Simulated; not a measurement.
## GeS2: input, output and frames of a trajectory

Theory: DFT PBEsol, scalar-relativistic, plane waves, PAW. Settings: plane waves to 420 eV, k-mesh 2×2×2 (shifted by 0.5, 0.5, 0.5 steps), Fermi–Dirac smearing 0.039 eV. The mesh is coarse. No spin polarisation.

18 atoms, starting at 1.01 times the perfect crystal's volume (space group I-42d, the cell as given, not relaxed at this level); Langevin thermostat at 450 K (friction 0.02 fs⁻¹), fixed cell; 30 steps of 3 fs. The run is short and not equilibrated.

Self-consistency was reached.

Command:
```bash
dft run input.yaml --threads 4 --pin off --max-ram 5120MiB --backend cpu --events-out ev --progress --plain --runs-dir out
```

Input:
```yaml
crystal:
  lattice:
    - [2.7491030569, 2.7491030569, -4.5866878192]
    - [5.4982061138, -5.4982061138, 0.0]
    - [-8.2473091707, -2.7491030569, -4.5866878192]
  atoms:
    - { symbol: Ge, position: [0.3333333333, 0.3333333333, 0.6666666667] }
    - { symbol: Ge, position: [0.6666666667, 0.6666666667, 0.3333333333] }
    - { symbol: Ge, position: [0.0, 0.0, 0.0] }
    - { symbol: Ge, position: [0.1666666667, 0.9166666667, 0.3333333333] }
    - { symbol: Ge, position: [0.5, 0.25, 0.0] }
    - { symbol: Ge, position: [0.8333333333, 0.5833333333, 0.6666666667] }
    - { symbol: S, position: [0.3295666667, 0.2045666667, 0.4204333333] }
    - { symbol: S, position: [0.6629, 0.5379, 0.0871] }
    - { symbol: S, position: [0.9962333333, 0.8712333333, 0.7537666667] }
    - { symbol: S, position: [0.8371, 0.9508, 0.4129] }
    - { symbol: S, position: [0.1704333333, 0.2841333333, 0.0795666667] }
    - { symbol: S, position: [0.5037666667, 0.6174666667, 0.7462333333] }
    - { symbol: S, position: [0.6704333333, 0.0454333333, 0.0795666667] }
    - { symbol: S, position: [0.0037666667, 0.3787666667, 0.7462333333] }
    - { symbol: S, position: [0.3371, 0.7121, 0.4129] }
    - { symbol: S, position: [0.8295666667, 0.4658666667, 0.4204333333] }
    - { symbol: S, position: [0.1629, 0.7992, 0.0871] }
    - { symbol: S, position: [0.4962333333, 0.1325333333, 0.7537666667] }
basis:
  ecutwfc: 420
kpoints:
  mp_grid: { grid: [2, 2, 2], shift: [0.5, 0.5, 0.5] }
hamiltonian:
  xc: pbesol
scf:
  occupations: { method: fermi_dirac, width: 0.0388 }
  lower_state_search: "off"
  convergence: { dr2_threshold: 1.0e-07 }
output:
  forces: true
  stress: true
md:
  timestep: 3.0
  n_steps: 30
  ensemble: nvt_langevin
  temperature: 450.0
  initial_velocities: maxwell_boltzmann
  seed: 48207
  friction: 0.02
```

Output (its end):
```
...
SCF converged after 7 iterations
Free energy (F): -36145.055649 eV
Harris-Foulkes:  -36145.055649 eV  (|F-HF|=5.36e-9)
Internal energy: -36145.055649 eV  (E = F + TS)
E sigma→0 (E₀):  -36145.055649 eV
Fermi energy:    5.696694 eV
--- Per-component energies (eV) ---
  E_band       = -1277.111573
  E_kinetic    = 1935.756817
  E_local      = -19450.030561  (includes V_loc(G=0)·N_el)
  E_nonlocal   = 2881.779261
  E_hartree    = 8369.637662
  E_xc         = -1593.929422
  E_vxc        = -1424.668121  (∫ρ·V_xc dr)
  E_paw        = -18896.846580  (= ΣΔE_a)
  E_vpaw       = -1959.226293  (= ΣTr[D̂ρ^β])
  E_aug_tail   = 0.001851  (compensation charges beyond the density's cutoff)
  E_ewald      = -9397.675685
  E_core_change = 6.251009  (= ΣΔE_core)
  E_smearing   = -0.000000  (= −TS)
  E_closure    = 0.000000  (closes the sum)
  Σ components = -36145.055649   (vs F -36145.055649, Δ=0.00e0)
--- Forces (eV/Å), atoms counted from 1 ---
  atom   1  Ge    -0.09471699    -0.47675096    -1.31144857
  atom   2  Ge    -0.62794495     0.99816919    -0.21499423
  atom   3  Ge     0.06878583    -0.35831813     1.02506654
  atom   4  Ge    -0.91487578     0.29566340    -0.07236413
  atom   5  Ge     1.38009426     0.03032113     0.14762090
  atom   6  Ge     0.31843949    -0.01578446     0.14731828
  atom   7  S      0.74586344    -0.41357298    -0.47499659
  atom   8  S     -0.70734529     0.19149782     0.43060609
  atom   9  S     -0.21456467     0.18500665     0.13890862
  atom  10  S      0.45173283    -0.57552681    -0.28120283
  atom  11  S      0.23766898    -0.11893672    -0.26652096
  atom  12  S     -0.37748685     0.61444101     0.84230118
  atom  13  S      0.27340958     0.01714667    -0.17931065
  atom  14  S     -0.16389357    -0.09120617    -0.15795122
  atom  15  S     -0.22214111     0.18861804     0.22955474
  atom  16  S      0.15662391    -1.00633348     0.32627180
  atom  17  S      0.13867402     0.74803048     0.11637668
  atom  18  S     -0.44833385    -0.21244928    -0.44523692
  max |Σ_I F_I| component: 1.54e-5 eV/Å
--- Stress (GPa, compression-positive) ---
       -0.144607      -0.039834      -0.188659
       -0.039834       0.169411      -0.101891
       -0.188659      -0.101891      -0.121275
  P = ⅓ Tr σ = -0.0322 GPa (-0.322 kbar)
--- MD trajectory: 30 steps, t = 0.0 → 90.0 fs ---
  final state: T = 278.9 K   F+E_penalty+E_count = -36145.05564900 eV   E_kin = 0.648844 eV
```

Frames along the run (Å, eV/Å; dE is the potential energy from the first frame):

```xyz
18
Lattice="2.749 2.749 -4.587 5.498 -5.498 0.000 -8.247 -2.749 -4.587" Properties=species:S:1:pos:R:3:forces:R:3 pbc="T T T" time_fs=0.00 dE_eV=0.0000 T_K=425
Ge   -2.749   -2.749   -4.587   -0.007    0.001   -0.004
Ge    2.749   -2.749   -4.587   -0.007    0.001   -0.004
Ge    0.000    0.000    0.000   -0.007    0.001   -0.004
Ge    2.749   -5.498   -2.293   -0.001   -0.007   -0.004
Ge    2.749    0.000   -2.293   -0.001   -0.007   -0.004
Ge    0.000   -2.749   -6.880   -0.001   -0.007   -0.004
S    -1.437   -1.375   -3.440    0.219    0.014    0.000
S     4.062   -1.375   -3.440    0.219    0.014    0.000
S     1.312   -4.124   -8.027    0.219    0.014    0.000
S     4.124   -4.062   -5.733    0.000   -0.226    0.003
S     1.375   -1.312   -1.147    0.000   -0.226    0.003
S    -1.375   -4.062   -5.733    0.000   -0.226    0.003
S     1.437    1.375   -3.440   -0.225    0.000    0.005
S    -4.062   -4.124   -3.440   -0.225    0.000    0.005
S     1.437   -4.124   -3.440   -0.225    0.000    0.005
S     1.375   -1.437   -5.733    0.015    0.218    0.001
S     4.124   -4.186   -1.147    0.015    0.218    0.001
S    -4.124   -1.437   -5.733    0.015    0.218    0.001
18
Lattice="2.749 2.749 -4.587 5.498 -5.498 0.000 -8.247 -2.749 -4.587" Properties=species:S:1:pos:R:3:forces:R:3 pbc="T T T" time_fs=9.00 dE_eV=0.2012 T_K=388
Ge   -2.731   -2.762   -4.596   -0.044    0.305    0.577
Ge    2.763   -2.716   -4.597    0.305   -1.023    0.438
Ge    0.003    0.033   -0.005   -0.504   -0.632   -0.485
Ge    2.749   -5.518   -2.296   -0.317    0.408    0.684
Ge    2.738   -0.001   -2.286   -0.220    0.147    0.163
Ge   -0.021   -2.732   -6.908    0.207   -0.329    0.483
S    -1.455   -1.350   -3.392    0.695   -0.708   -0.540
S     4.049   -1.350   -3.417    0.494   -0.185   -0.200
S     1.268   -4.119   -8.051    0.841    0.290    0.337
S     4.103   -4.095   -5.728    0.137    0.221   -0.033
S     1.366   -1.348   -1.154   -0.096    0.302    0.110
S    -1.363   -4.045   -5.691    0.351   -0.505   -0.345
S     1.434    1.363   -3.469   -0.094    0.058    0.110
S    -4.057   -4.133   -3.436   -0.443    0.324   -0.185
S     1.467   -4.178   -3.470   -0.332    0.403   -0.155
S     1.389   -1.484   -5.706   -0.558    0.861   -0.505
S     4.090   -4.139   -1.115   -0.053   -0.298   -0.136
S    -4.107   -1.458   -5.687   -0.368    0.362   -0.320
18
Lattice="2.749 2.749 -4.587 5.498 -5.498 0.000 -8.247 -2.749 -4.587" Properties=species:S:1:pos:R:3:forces:R:3 pbc="T T T" time_fs=15.00 dE_eV=0.4143 T_K=384
Ge   -2.721   -2.764   -4.602    0.000    0.344    0.980
Ge    2.768   -2.700   -4.601    0.600   -1.346    0.650
Ge    0.004    0.062   -0.018   -0.636   -0.960   -0.473
Ge    2.740   -5.530   -2.295   -0.453    0.634    1.008
Ge    2.727    0.014   -2.267   -0.274   -0.057    0.196
Ge   -0.039   -2.721   -6.918    0.357   -0.536    0.699
S    -1.456   -1.334   -3.350    0.908   -1.214   -0.944
S     4.044   -1.322   -3.401    0.477   -0.350   -0.327
S     1.255   -4.095   -8.063    0.984    0.297    0.398
S     4.094   -4.112   -5.727    0.151    0.449   -0.003
S     1.360   -1.368   -1.138   -0.042    0.635    0.053
S    -1.352   -4.047   -5.667    0.452   -0.552   -0.468
S     1.442    1.363   -3.467   -0.126    0.225    0.059
S    -4.068   -4.142   -3.433   -0.489    0.595   -0.356
S     1.490   -4.214   -3.506   -0.500    0.587   -0.167
S     1.388   -1.504   -5.696   -0.788    1.160   -0.686
S     4.076   -4.119   -1.111   -0.121   -0.436   -0.186
S    -4.105   -1.466   -5.655   -0.499    0.525   -0.434
18
Lattice="2.749 2.749 -4.587 5.498 -5.498 0.000 -8.247 -2.749 -4.587" Properties=species:S:1:pos:R:3:forces:R:3 pbc="T T T" time_fs=24.00 dE_eV=0.5872 T_K=201
Ge   -2.715   -2.764   -4.593    0.091    0.283    1.142
Ge    2.762   -2.685   -4.594    0.887   -1.183    0.538
Ge   -0.005    0.088   -0.031   -0.433   -0.823   -0.239
Ge    2.717   -5.536   -2.298   -0.195    0.665    1.296
Ge    2.704    0.023   -2.231   -0.181   -0.254   -0.090
Ge   -0.063   -2.715   -6.918    0.482   -0.724    0.768
S    -1.434   -1.310   -3.311    0.824   -1.553   -1.224
S     4.052   -1.277   -3.396    0.176   -0.523   -0.414
S     1.258   -4.044   -8.063    0.795   -0.095    0.111
S     4.087   -4.124   -5.733    0.080    0.665    0.068
S     1.350   -1.382   -1.119   -0.035    0.818    0.013
S    -1.332   -4.053   -5.656    0.226   -0.507   -0.328
S     1.453    1.363   -3.483   -0.216    0.260    0.148
S    -4.089   -4.159   -3.421   -0.507    0.970   -0.614
S     1.524   -4.254   -3.561   -0.914    0.737   -0.180
S     1.365   -1.516   -5.712   -0.541    1.273   -0.450
S     4.060   -4.088   -1.112   -0.171   -0.629   -0.218
S    -4.123   -1.473   -5.630   -0.369    0.622   -0.329
18
Lattice="2.749 2.749 -4.587 5.498 -5.498 0.000 -8.247 -2.749 -4.587" Properties=species:S:1:pos:R:3:forces:R:3 pbc="T T T" time_fs=33.00 dE_eV=0.5214 T_K=341
Ge   -2.713   -2.771   -4.588    0.200    0.317    1.071
Ge    2.765   -2.686   -4.577    0.618   -0.535   -0.162
Ge   -0.020    0.094   -0.045   -0.065   -0.220    0.161
Ge    2.687   -5.532   -2.302    0.738    0.122    1.028
Ge    2.684    0.015   -2.197    0.010   -0.220   -0.614
Ge   -0.063   -2.727   -6.912    0.183   -0.540    0.312
S    -1.389   -1.324   -3.307    0.009   -1.080   -0.953
S     4.067   -1.251   -3.416   -0.144   -0.470   -0.245
S     1.303   -4.006   -8.067    0.137   -0.488   -0.228
S     4.089   -4.137   -5.760   -0.123    0.777    0.240
S     1.328   -1.371   -1.111   -0.017    0.537   -0.063
S    -1.313   -4.073   -5.658   -0.044   -0.401   -0.195
S     1.461    1.368   -3.507   -0.278    0.083    0.346
S    -4.113   -4.135   -3.408   -0.152    0.659   -0.461
S     1.540   -4.269   -3.606   -1.214    0.721   -0.186
S     1.328   -1.490   -5.759    0.322    0.855    0.301
S     4.036   -4.072   -1.113   -0.145   -0.701   -0.204
S    -4.164   -1.476   -5.615   -0.036    0.583   -0.149
18
Lattice="2.749 2.749 -4.587 5.498 -5.498 0.000 -8.247 -2.749 -4.587" Properties=species:S:1:pos:R:3:forces:R:3 pbc="T T T" time_fs=42.00 dE_eV=0.6093 T_K=208
Ge   -2.705   -2.772   -4.582    0.265    0.244    0.918
Ge    2.774   -2.686   -4.562    0.283   -0.397   -0.663
Ge   -0.036    0.095   -0.061    0.141    0.118    0.475
Ge    2.666   -5.522   -2.306    1.295   -0.481    0.669
Ge    2.672    0.015   -2.178    0.150   -0.121   -1.054
Ge   -0.047   -2.739   -6.898   -0.609   -0.379   -0.403
S    -1.350   -1.361   -3.315   -0.627   -0.519   -0.663
S     4.081   -1.238   -3.432   -0.369   -0.417   -0.106
S     1.332   -3.992   -8.070   -0.276   -0.685   -0.444
S     4.085   -4.161   -5.803   -0.302    0.961    0.470
S     1.301   -1.345   -1.130   -0.030    0.135   -0.071
S    -1.308   -4.095   -5.675   -0.237   -0.262   -0.093
S     1.457    1.369   -3.533   -0.239   -0.071    0.483
S    -4.137   -4.078   -3.407    0.370    0.002   -0.097
S     1.522   -4.298   -3.641   -1.076    0.865   -0.249
S     1.289   -1.471   -5.811    1.159    0.820    1.042
S     4.012   -4.081   -1.122   -0.117   -0.487   -0.167
S    -4.193   -1.484   -5.608    0.217    0.675   -0.048
18
Lattice="2.749 2.749 -4.587 5.498 -5.498 0.000 -8.247 -2.749 -4.587" Properties=species:S:1:pos:R:3:forces:R:3 pbc="T T T" time_fs=48.00 dE_eV=0.6482 T_K=252
Ge   -2.704   -2.772   -4.578    0.414    0.208    0.695
Ge    2.784   -2.689   -4.559   -0.032   -0.397   -0.775
Ge   -0.041    0.101   -0.066    0.214    0.094    0.504
Ge    2.667   -5.517   -2.305    1.238   -0.705    0.319
Ge    2.658    0.022   -2.178    0.270   -0.217   -1.116
Ge   -0.036   -2.745   -6.891   -1.028   -0.280   -0.645
S    -1.326   -1.389   -3.322   -0.914   -0.232   -0.523
S     4.078   -1.234   -3.445   -0.404   -0.322    0.010
S     1.335   -3.998   -8.074   -0.301   -0.643   -0.475
S     4.076   -4.165   -5.812   -0.261    0.981    0.469
S     1.283   -1.340   -1.144   -0.033    0.096   -0.073
S    -1.308   -4.117   -5.691   -0.353   -0.027   -0.031
S     1.458    1.384   -3.529   -0.342   -0.103    0.453
S    -4.147   -4.029   -3.410    0.534   -0.462    0.165
S     1.496   -4.305   -3.654   -0.725    0.835   -0.135
S     1.271   -1.456   -5.827    1.428    0.768    1.260
S     4.002   -4.091   -1.135   -0.060   -0.289   -0.092
S    -4.213   -1.486   -5.605    0.354    0.696   -0.010
18
Lattice="2.749 2.749 -4.587 5.498 -5.498 0.000 -8.247 -2.749 -4.587" Properties=species:S:1:pos:R:3:forces:R:3 pbc="T T T" time_fs=57.00 dE_eV=0.6447 T_K=299
Ge   -2.701   -2.779   -4.545    0.646    0.331    0.006
Ge    2.796   -2.687   -4.567   -0.522   -0.339   -0.740
Ge   -0.054    0.118   -0.078    0.113   -0.497    0.635
Ge    2.665   -5.521   -2.302    1.201   -0.502   -0.377
Ge    2.627    0.032   -2.188    0.657   -0.115   -1.089
Ge   -0.022   -2.748   -6.886   -1.205   -0.158   -0.581
S    -1.292   -1.424   -3.334   -1.209    0.123   -0.300
S     4.069   -1.235   -3.475   -0.431   -0.096    0.260
S     1.307   -4.034   -8.095    0.002   -0.278   -0.276
S     4.064   -4.132   -5.825   -0.337    0.515    0.517
S     1.254   -1.328   -1.171   -0.105   -0.043    0.033
S    -1.302   -4.146   -5.712   -0.490    0.341    0.095
S     1.431    1.412   -3.501   -0.237   -0.022    0.240
S    -4.144   -3.980   -3.409    0.372   -0.943    0.472
S     1.451   -4.299   -3.676   -0.057    0.669    0.143
S     1.272   -1.423   -5.839    1.405    0.437    1.192
S     3.996   -4.116   -1.135   -0.250    0.163   -0.226
S    -4.226   -1.480   -5.607    0.446    0.414   -0.004
18
Lattice="2.749 2.749 -4.587 5.498 -5.498 0.000 -8.247 -2.749 -4.587" Properties=species:S:1:pos:R:3:forces:R:3 pbc="T T T" time_fs=66.00 dE_eV=0.6503 T_K=316
Ge   -2.702   -2.778   -4.510    0.720    0.316   -0.573
Ge    2.797   -2.699   -4.581   -0.801    0.020   -0.510
Ge   -0.061    0.136   -0.084   -0.471   -1.418    0.370
Ge    2.683   -5.535   -2.302    0.801   -0.199   -0.813
Ge    2.598    0.045   -2.218    1.093   -0.059   -0.939
Ge   -0.016   -2.761   -6.891   -0.745    0.359   -0.329
S    -1.277   -1.424   -3.362   -1.173    0.221   -0.113
S     4.071   -1.245   -3.505   -0.605    0.081    0.451
S     1.267   -4.108   -8.141    0.687    0.687    0.506
S     4.047   -4.097   -5.822   -0.196   -0.012    0.322
S     1.258   -1.306   -1.162   -0.191   -0.268    0.048
S    -1.309   -4.152   -5.742   -0.570    0.421    0.308
S     1.389    1.446   -3.467   -0.056    0.054    0.012
S    -4.142   -3.968   -3.406    0.290   -1.163    0.614
S     1.416   -4.284   -3.682    0.433    0.450    0.369
S     1.305   -1.381   -5.837    0.865   -0.334    0.708
S     4.000   -4.140   -1.147   -0.416    0.558   -0.339
S    -4.211   -1.488   -5.618    0.336    0.285   -0.092
18
Lattice="2.749 2.749 -4.587 5.498 -5.498 0.000 -8.247 -2.749 -4.587" Properties=species:S:1:pos:R:3:forces:R:3 pbc="T T T" time_fs=75.00 dE_eV=0.6307 T_K=303
Ge   -2.703   -2.777   -4.480    0.607    0.140   -1.039
Ge    2.791   -2.715   -4.585   -0.928    0.597   -0.317
Ge   -0.059    0.127   -0.092   -0.927   -1.409    0.105
Ge    2.708   -5.547   -2.312    0.303    0.012   -0.663
Ge    2.577    0.052   -2.260    1.445   -0.093   -0.569
Ge   -0.012   -2.764   -6.897   -0.225    0.620   -0.120
S    -1.302   -1.413   -3.360   -0.716    0.107   -0.131
S     4.069   -1.259   -3.517   -0.671    0.221    0.545
S     1.261   -4.134   -8.181    0.940    1.148    0.914
S     4.020   -4.058   -5.813    0.170   -0.497   -0.066
S     1.259   -1.299   -1.159   -0.089   -0.372   -0.067
S    -1.320   -4.151   -5.785   -0.604    0.466    0.576
S     1.365    1.475   -3.452   -0.061    0.072   -0.091
S    -4.129   -3.987   -3.391    0.145   -1.053    0.531
S     1.430   -4.265   -3.660    0.285    0.301    0.333
S     1.343   -1.341   -5.826    0.420   -0.942    0.411
S     3.990   -4.146   -1.167   -0.176    0.525   -0.160
S    -4.173   -1.496   -5.642    0.082    0.158   -0.190
18
Lattice="2.749 2.749 -4.587 5.498 -5.498 0.000 -8.247 -2.749 -4.587" Properties=species:S:1:pos:R:3:forces:R:3 pbc="T T T" time_fs=81.00 dE_eV=0.5595 T_K=276
Ge   -2.696   -2.772   -4.465    0.174   -0.277   -1.227
Ge    2.790   -2.727   -4.588   -0.885    1.023   -0.183
Ge   -0.071    0.110   -0.106   -0.484   -0.895    0.481
Ge    2.722   -5.554   -2.320   -0.198    0.149   -0.443
Ge    2.571    0.048   -2.287    1.594   -0.114   -0.211
Ge   -0.004   -2.763   -6.898   -0.042    0.535    0.038
S    -1.338   -1.400   -3.362   -0.090    0.004   -0.152
S     4.074   -1.255   -3.515   -0.757    0.137    0.469
S     1.281   -4.116   -8.185    0.433    0.705    0.559
S     4.007   -4.048   -5.811    0.410   -0.646   -0.286
S     1.253   -1.310   -1.165    0.005   -0.284   -0.136
S    -1.343   -4.157   -5.814   -0.482    0.603    0.697
S     1.348    1.485   -3.433   -0.047    0.155   -0.198
S    -4.118   -4.018   -3.369    0.176   -0.683    0.262
S     1.443   -4.253   -3.644    0.103    0.241    0.296
S     1.362   -1.320   -5.817    0.268   -1.198    0.357
S     3.980   -4.147   -1.181   -0.016    0.516   -0.034
S    -4.145   -1.496   -5.647   -0.161    0.029   -0.288
18
Lattice="2.749 2.749 -4.587 5.498 -5.498 0.000 -8.247 -2.749 -4.587" Properties=species:S:1:pos:R:3:forces:R:3 pbc="T T T" time_fs=90.00 dE_eV=0.5496 T_K=279
Ge   -2.697   -2.776   -4.450   -0.095   -0.477   -1.311
Ge    2.786   -2.730   -4.590   -0.628    0.998   -0.215
Ge   -0.092    0.085   -0.122    0.069   -0.358    1.025
Ge    2.737   -5.550   -2.331   -0.915    0.296   -0.072
Ge    2.574    0.041   -2.317    1.380    0.030    0.148
Ge    0.009   -2.753   -6.882    0.318   -0.016    0.147
S    -1.392   -1.393   -3.322    0.746   -0.414   -0.475
S     4.078   -1.269   -3.505   -0.707    0.191    0.431
S     1.308   -4.105   -8.160   -0.215    0.185    0.139
S     4.002   -4.039   -5.826    0.452   -0.576   -0.281
S     1.233   -1.329   -1.174    0.238   -0.119   -0.267
S    -1.372   -4.146   -5.840   -0.377    0.614    0.842
S     1.304    1.504   -3.417    0.273    0.017   -0.179
S    -4.081   -4.073   -3.327   -0.164   -0.091   -0.158
S     1.469   -4.231   -3.618   -0.222    0.189    0.230
S     1.384   -1.331   -5.790    0.157   -1.006    0.326
S     3.977   -4.159   -1.198    0.139    0.748    0.116
S    -4.122   -1.481   -5.623   -0.448   -0.212   -0.445
```

Wall time of the runs with 18 atoms in the input: PBEsol single point, 7.5 s; PBEsol dynamics run, 3.7 min. They ran on 4 threads (processor not recorded). Each time covers all that its run computed. The program was a development build.
